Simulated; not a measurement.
The system is MnAlGe.

```
Ge Mn Al
1.0
     3.91400    0.00000    0.00000
     0.00000    3.91400    0.00000
     0.00000    0.00000    5.93300
Ge Mn Al
2 2 2
Direct
  0.00000 0.50000 0.72000
  0.50000 0.00000 0.28000
  0.50000 0.50000 0.00000
  0.00000 0.00000 0.00000
  0.00000 0.50000 0.27300
  0.50000 0.00000 0.72700
```

```yaml
Program: an electronic-structure code
Task: relaxation of cell and atoms
Functional: PBEsol
Potentials_or_basis: built-in PAW
Cutoff: "420 eV (not typed: the program's choice for these potentials)"
k_mesh: 7 × 7 × 5
Occupations: fermi-dirac, width 0.05 eV
Spin: collinear spin, ferromagnetic start
Starting_moments: "[0.0, 0.0, 4.0, 4.0, 0.0, 0.0] μB"
```

At the start: volume 15.15 Å³/atom.

**Question.** How do energy, volume and symmetry change on relaxing?

**Answer.** It ends after 6 steps and the volume is 14.38 Å³/atom (-5.1 %); space group P4/nmm (No. 129, to 0.05 Å); moment 3.42 μB per cell.

The path:
```
step  energy change (eV)  largest force (eV/Å)  volume (Å³)
   1              0.0000                0.7586        90.89
   2             -0.1545                0.5468        85.46
   3             -0.1851                0.1026        86.15
   4             -0.1867                0.0061        86.21
   5             -0.1867                0.0018        86.25
   6             -0.1856                0.0018        86.25
```

Final structure:
```
Ge Mn Al
1.0
     3.85202    0.00000    0.00000
     0.00000    3.85202    0.00000
     0.00000    0.00000    5.81288
Ge Mn Al
2 2 2
Cartesian
  0.0000 1.9260 4.2257
  1.9260 0.0000 1.5872
  1.9260 1.9260 0.0000
  0.0000 0.0000 0.0000
  0.0000 1.9260 1.7033
  1.9260 0.0000 4.1096
```

Caveat: the plane-wave basis is chosen anew once the cell has moved, so the energies of steps on either side of that aren't comparable; the PAW data sets come from PBE, with cores solved anew for the run's functional, which leaves a small shift of forces and pressure.

A run of the PBEsol cell relaxation behind this (6 atoms in its input) took 2.1 min on one thread of Intel Xeon at 2.3 GHz, with a peak memory of 0.57 GiB. The command was `dft run input.yaml --threads 1 --pin off --max-ram 3584MiB --backend cpu --events-out ev --progress --plain --runs-dir out`. The host was shared, so the time is rough. The program was a development build.
